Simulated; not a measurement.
**Quadrupolar parameters in Sr2SiCl2O3**

The cell is a Materials Project structure (computed, not necessarily an observed phase), atoms as given.

Space group I4/m (No. 87); a = 11.2952, c = 9.6715 Å.

```
site  Wyckoff  site symmetry       x       y       z
  Sr      16i              1  0.4186  0.2490  0.2701
  Si       8h            m..  0.5965  0.3179  0.0000
Cl13       8h            m..  0.0964  0.7449  0.0000
Cl14       4e            4..  0.0000  0.0000  0.2010
Cl18       4d           -4..  0.5000  0.0000  0.2500
 O21       8h            m..  0.4497  0.3359  0.0000
 O22      16i              1  0.8707  0.2449  0.6457
```

One atom of each set is listed; the run and its k-mesh use a cell of 32 atoms with edges of 9.34, 9.34, 9.34 Å.

Method: Kohn–Sham DFT, r2SCAN, plane waves and PAW, scalar-relativistic, 500 eV cutoff, Γ-centred 3×3×3 k-points, Fermi–Dirac smearing 0.02 eV.

Conventions: |V_zz| ≥ |V_yy| ≥ |V_xx|, η = (V_xx − V_yy)/V_zz, C_Q = eQV_zz/h.

Sr-87: I = 9/2, Q = 305.0 mb; ³⁷Cl: I = 3/2, Q = -63.93 mb; 17O: I = 5/2, Q = -25.58 mb. Nuclear quadrupole moments: year-2017 set (Pyykkö).

Question: Which values are expected at the nuclei?

Answer: 

| site | atoms | first shell | V_zz (10²¹ V/m²) | η | C_Q (MHz) |
| --- | --- | --- | --- | --- | --- |
| Sr | 8 | 4 O at 2.52–2.81 Å, 5 Cl at 2.97–3.63 Å; also 2 Si at 3.34–3.39 Å, 1 Sr at 3.83 Å | 7.74 | 0.54 | 57.1 |
| Si | 4 | 4 O at 1.62–1.67 Å | -4.67 | 0.44 | – |
| Cl13 | 4 | 6 Sr at 3.00–3.63 Å, 1 Si at 3.54 Å | -2.96 | 0.07 | 4.57 |
| Cl14 | 2 | 4 Sr at 2.99 Å | -4.71 | 0.00 | 7.28 |
| Cl18 | 2 | 4 Sr at 2.97 Å | -3.55 | 0.00 | 5.48 |
| O21 | 4 | 2 Si at 1.67 Å, angle 160°; also 2 Sr at 2.81 Å | 9.01 | 0.07 | -5.57 |
| O22 | 8 | 1 Si at 1.62 Å; also 3 Sr at 2.52–2.67 Å | 4.79 | 0.05 | -2.96 |

An axis of threefold or higher order runs through Cl14 and Cl18, so V_zz lies along it and η is zero. At O21 V_zz points along the line of its two bonds (within 1°). At O22 V_zz points along its bond to Si (within 6°).

Si has no stable isotope with a ground-state quadrupole moment in the table, so no C_Q is given.

The largest force is 0.5 eV/Å, so the atoms aren't at the calculated equilibrium and relaxing them would move these values. Without spin–orbit coupling (the program notes it for Sr) the gradients can shift by some per cent, and by up to a factor of two, as the program warns.

The run behind this (32 atoms in its input) took 2.1 min of wall time on one thread of Arm Neoverse V2. The command was `dft run input.yaml --threads 1 --pin off --max-ram 2560MiB --backend cpu --events-out ev --progress --plain --runs-dir out`. The host was shared with other jobs. The program was a development build.
